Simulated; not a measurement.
# How Cu converges under different mixers and occupations

The cell (1 atom) is Cu as an experimental structure (space group Fm-3m). Source: COD entry 4313203; it may be a high-temperature, high-pressure or metastable form.

```yaml
crystal:
  lattice:
    - [0.00000, 1.79174, 1.79174]
    - [1.79174, 0.00000, 1.79174]
    - [1.79174, 1.79174, 0.00000]
  atoms:
    - { symbol: Cu, position: [0.00000, 0.00000, 0.00000] }
```

Site labels below count the atoms in this order, from 1.

Theory: DFT, PBE, PAW, plane waves, scalar-relativistic in a development build ahead of 0.2.0.

| Setting | Value |
| --- | --- |
| Plane-wave cutoff | 420 eV |
| k-point mesh | 12×12×12 (Γ-centred) |
| Occupations | Fermi–Dirac smearing, 0.05 eV |
| Valence electrons | 19 |
| Spin | off |

The starting density is a sum of atomic densities corrected by a trained network, so it is already close to self-consistency.

Command:
```sh
dft run input.yaml --threads 2 --pin off --max-ram 5120MiB --backend cpu --events-out ev --progress --plain --runs-dir out
```

Machine: 2 threads of Intel(R) Xeon(R) 6975P-C (Granite Rapids), on a shared host.

One run per row. The search for lower states is off throughout, and rows that name a mixer don't switch to direct minimisation unless they say so. “A, then B” is a new run with the settings A changed by B. Counts include iterations that the program adds to test a close or to solve more bands, and some failed runs stop two short of their limit.

| settings | iteration limit | outcome | wall time (s) | result against the default run |
| --- | --- | --- | --- | --- |
| default SCF settings | default | converged in 6 iterations | 0.62 | reference |
| iteration limit 10 | 10 | converged in 4 iterations | 0.72 | the same free energy |
| Methfessel–Paxton smearing, width 0.05 eV | 50 | converged in 4 iterations | 0.68 | free energy shifted by +1.1 meV/atom, zero-width estimate shifted by -0.1 meV/atom |
| Methfessel–Paxton smearing, width 1.2 eV | 50 | converged in 5 iterations | 0.65 | free energy shifted by +46.9 meV/atom, zero-width estimate shifted by -14.8 meV/atom, so these numbers say nothing of the material, pressure 3.4 GPa against 5.9 |
| linear mixing, β 0.05, no preconditioner | 50 | converged in 48 iterations | 1.6 | the same free energy |
| Broyden, β 0.3, history 8, no preconditioner | 50 | converged in 5 iterations | 0.63 | the same free energy |
| fixed occupations | 50 | input refused | 0.07 | inconsistent input (scf.occupations.method, magnetization): a σ = 0 step fill (method: fixed, [...] |
| fixed occupations, then Fermi–Dirac smearing of 0.1 eV | 50 | converged in 6 iterations | 0.71 | free energy shifted by -4.3 meV/atom, zero-width estimate shifted by +0.3 meV/atom, pressure 6.0 GPa against 5.9 |
| linear mixing, β 1.0, Kerker | 50 | not converged after 50 iterations | 4.3 | cycles |
| linear mixing, β 1.0, Kerker, then β lowered to 0.25 | 50 | converged in 12 iterations | 0.7 | the same free energy |
| linear mixing, β 1.0, Kerker, then a switch to direct minimisation allowed after 20 iterations, with a limit of 50 | 50 | converged in 27 iterations | 3.8 | the same free energy |
| linear mixing, β 1.0, Kerker, then mixing history raised to 8 | 50 | converged in 7 iterations | 0.81 | the same free energy |
| linear mixing, β 1.0, Kerker, then preconditioner removed | 50 | not converged after 50 iterations | 5.8 | cycles |
| Fermi–Dirac smearing, width 0.3 eV | 50 | converged in 6 iterations | 0.55 | free energy shifted by -48.6 meV/atom, zero-width estimate shifted by +1.8 meV/atom, pressure 6.5 GPa against 5.9 |
| Methfessel–Paxton smearing, width 0.8 eV | 50 | converged in 4 iterations | 0.52 | free energy shifted by +0.7 meV/atom, zero-width estimate shifted by -5.7 meV/atom, pressure 5.8 GPa against 5.9 |
| Broyden, β 0.5, preconditioner Kerker | 50 | converged in 5 iterations | 0.54 | the same free energy |

With the default settings (MSR1 mixing, preconditioner none) the run converges, with no gap on the k-mesh. At the default threshold and band count the same state takes 4 iterations at best (“iteration limit 10”) and 48 at worst (“linear mixing, β 0.05, no preconditioner”). 3 of 16 runs gave no result.
